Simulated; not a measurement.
Hf2S: stable or not

It was relaxed at this level from a Materials Project cell.

Level of theory: DFT PBE, scalar-relativistic, plane waves, PAW. Plane waves to 420 eV, a 12×12×4 mesh through Γ for the 6-atom cell and 0.10 eV Gaussian smearing; no spin polarisation.

```
Hf S
1.0
     3.38800    0.00000    0.00000
    -1.69400    2.93409    0.00000
     0.00000    0.00000   11.80454
Hf S
4 2
Direct
  0.66667 0.33333 0.89938
  0.33333 0.66667 0.39938
  0.66667 0.33333 0.60062
  0.33333 0.66667 0.10062
  0.00000 0.00000 0.75000
  0.00000 0.00000 0.25000
```

Energies over the elements count from the elements' standard structures at the same level, with no fitted energy shifts.

Question: These tests were run: energy against the elements; phonons at Γ. What do they show?

Answer:

```csv
test,result
energy against the elements,−1.03 eV/atom
phonons at Γ,lowest optical mode 75 cm⁻¹
```

It fails none of these tests. Competing phases weren't compared here. Phonons away from Γ weren't computed.

Spin–orbit coupling, which can matter for Hf, is left out. The reference form of S is held partly by dispersion forces, which this level lacks. The run for the phonons used a 12×12×4 k mesh and Fermi–Dirac smearing of 0.15 eV.

Wall time of the runs, where recorded: PBE single point (6 atoms), 6.5 s; PBE cell relaxation (6 atoms), 3.2 min; PBE phonon run, 29 min. They ran on one thread of Intel Xeon Platinum 8259CL (Skylake/Cascade Lake). This isn't a like-for-like benchmark. The hosts were shared, and the program was a development build.
